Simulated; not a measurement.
**CaMgAsO₄F — Mg-25 NMR of the central transition**

Cell: a COD entry whose atoms were relaxed with PBE, the cell held.

Space group C2/c (No. 15); a = 6.6880, b = 8.9440, c = 7.0446 Å, β = 113.15°.

| site | Wyckoff | site symmetry | x | y | z |
| --- | --- | --- | --- | --- | --- |
| Ca | 4e | 2 | 0.5000 | 0.1662 | 0.7500 |
| Mg | 4a | -1 | 0.5000 | 0.5000 | 0.4999 |
| As | 4e | 2 | 0.5000 | 0.8208 | 0.7499 |
| O7 | 8f | 1 | 0.6781 | 0.9383 | 0.9272 |
| O9 | 8f | 1 | 0.3836 | 0.2860 | 0.3800 |
| F | 4e | 2 | 0.5000 | 0.4167 | 0.7499 |

One atom of each set is listed; the run and its k-mesh use a cell of 16 atoms with edges of 5.58, 5.58, 7.04 Å.

Method: Kohn–Sham DFT, PBE, plane waves and PAW, scalar-relativistic, 420 eV cutoff, Γ-centred 5×5×4 k-points, Fermi–Dirac smearing 0.02 eV.

Mg-25 has I = 5/2 and Q = 199.4 mb (Pyykkö 2018); at 7.05 T its Larmor frequency is ν₀ = 18.4 MHz. Only the quadrupole interaction is simulated: positions count from each site's isotropic chemical shift, and shift anisotropy, dipolar and J coupling are left out.

Q: Give C_Q, η, the quadrupolar product P_Q = |C_Q|(1 + η²/3)^½, the second-order isotropic shift and the breadth of the pattern (static powder) for each Mg site.

A: 

| site | first shell | C_Q (MHz) | η | P_Q (MHz) | δ_QIS (ppm) | breadth (kHz) |
| --- | --- | --- | --- | --- | --- | --- |
| Mg | 2 F at 1.91 Å, 4 O at 2.08–2.11 Å | -6.26 | 0.43 | 6.45 | -738 | 92.1 |

δ_QIS = −(ν_Q²/30ν₀²)[I(I+1) − 3/4](1 + η²/3) × 10⁶ ppm with ν_Q = 3|C_Q|/[2I(2I−1)]; it falls as 1/B₀² in ppm, and the breadth as 1/B₀ in kHz.

Timing: the run behind this (16 atoms in its input) needed 3.8 min of wall time on one thread of Arm Neoverse V2. Command: `dft run input.yaml --threads 1 --pin off --max-ram 3072MiB --backend cpu --events-out ev --progress --plain --runs-dir out`. The host was shared, so the time is rough. The program was a development build.
